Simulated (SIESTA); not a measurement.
# AgAu in SIESTA: the effect of basis

Crystal: AgAu.

```xyz
2
Lattice="2.9352 0.0000 0.0000 -1.4676 2.5419 0.0000 0.0000 0.0000 4.6969" Properties=species:S:1:pos:R:3 pbc="T T T"
Au    1.4676    0.8473    0.0000
Ag    0.0000    0.0000    2.3485
```

The cell comes from a database or a generator and needn't be the stable form of this composition.

Alike in all runs:

- Program: SIESTA 5.4.2
- Task: band structure
- Functional: PBEsol
- Potentials or basis: PseudoDojo 0.4 standard (PBEsol files)
- Grid cutoff: 800 Ry
- Energy shift: 0.003 Ry
- k mesh: 10 × 10 × 6
- Occupations: fermi-dirac, width 0.05 eV
- Spin: no spin polarisation

| basis | pressure (GPa) |
| --- | --- |
| SZ | 14.6 |
| SZP | ? |
| DZ | -8.0 |
| DZP | -4.1 |
| TZP | -4.7 |
| TZDP | -4.3 |

Task: What does the run with basis SZP give?

Result: Pressure -6.9 GPa.

Caveats: short orbitals over semicore shells can move pressures by several GPa; the basis of atomic orbitals isn't converged, which shifts pressures, moduli and gaps; the basis has no polarisation orbitals (some runs).

Run times: 6 timed runs behind this (PBEsol band structure; inputs of 2 atoms) took 8.6 to 64 s of wall time each (median 26 s), on one thread of Arm Neoverse V2. Launch command of the longest: `siesta < AgAu.fdf > AgAu.out 2>&1`. The hosts were shared with other jobs.
